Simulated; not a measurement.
The cell is Rb2ZrF6 (started from an entry of an open crystallographic database); cell and atoms were relaxed with r2SCAN. Space group P-3m1 (No. 164), trigonal; conventional cell a = 6.121 Å, c = 4.768 Å, 17.19 Å³ an atom. Rb has 12 F at 2.89–3.14 Å; Zr has 6 F at 2.02 Å; F has 1 Zr at 2.02 Å and 4 Rb at 2.89–3.14 Å.

3 runs of the program on this cell differ in the functional (and in the settings that go with it). Levels are in eV from each run's valence top; v1 is the last filled band, c1 the first empty one.

Run A, mean stress +0.5 GPa (compression positive):

| point | v5 | v3 | v1 | c1 | c2 | c3 |
| --- | --- | --- | --- | --- | --- | --- |
| Γ | -0.28 | -0.08 | 0.00 | 9.14 | 9.24 | 9.24 |
| M | -0.36 | -0.18 | -0.08 | 9.23 | 9.37 | 9.43 |
| K | -0.59 | -0.16 | -0.12 | 9.26 | 9.41 | 9.41 |
| A | -0.26 | -0.18 | -0.05 | 9.35 | 9.35 | 9.39 |

Run B, mean stress +0.5 GPa (compression positive):

| point | v5 | v3 | v1 | c1 | c2 | c3 |
| --- | --- | --- | --- | --- | --- | --- |
| Γ | -0.28 | -0.08 | 0.00 | 9.93 | 10.03 | 10.03 |
| M | -0.35 | -0.19 | -0.08 | 10.03 | 10.17 | 10.23 |
| K | -0.59 | -0.17 | -0.12 | 10.06 | 10.21 | 10.21 |
| A | -0.25 | -0.18 | -0.05 | 10.15 | 10.15 | 10.19 |

Run C, mean stress 0.0 GPa (compression positive):

| point | v5 | v3 | v1 | c1 | c2 | c3 |
| --- | --- | --- | --- | --- | --- | --- |
| Γ | -0.29 | -0.08 | -0.01 | 7.62 | 7.71 | 7.71 |
| M | -0.36 | -0.18 | -0.08 | 7.69 | 7.83 | 7.89 |
| K | -0.59 | -0.16 | -0.12 | 7.72 | 7.87 | 7.87 |
| A | -0.25 | -0.18 | -0.05 | 7.81 | 7.81 | 7.84 |

Question: Match the runs to r2SCAN, HSE06, PBE0.

Answer: A is HSE06, B is PBE0, C is r2SCAN. In order of the gap: r2SCAN 7.62, HSE06 9.14, PBE0 9.93 eV. The stress vanishes for r2SCAN, which relaxed the cell.

The values are computed, spin-unpolarised, and not measurements.

The stress of a hybrid is loosely converged in these runs.

The meshes of the hybrids are coarse, so their gaps aren't converged to the digits shown.

Wall time of the runs with 9 atoms in the input: PBE band structure, 9.6 s on 2 threads; r2SCAN single point, 10 s on 2 threads; r2SCAN relaxation, 42 s on 2 threads; PBE relaxation, 42 s on 2 threads; HSE06 single point, 69 s on one NVIDIA H100 GPU, with 2 threads; PBE0 single point, 2.9 min on one NVIDIA H100 GPU, with 2 threads. They ran on 2 threads of AMD EPYC 7R13 (Zen 3), plus one NVIDIA H100 GPU for 2 of the runs. Each time covers all that its run computed. The hosts were shared, so the times are rough. The program was a development build.
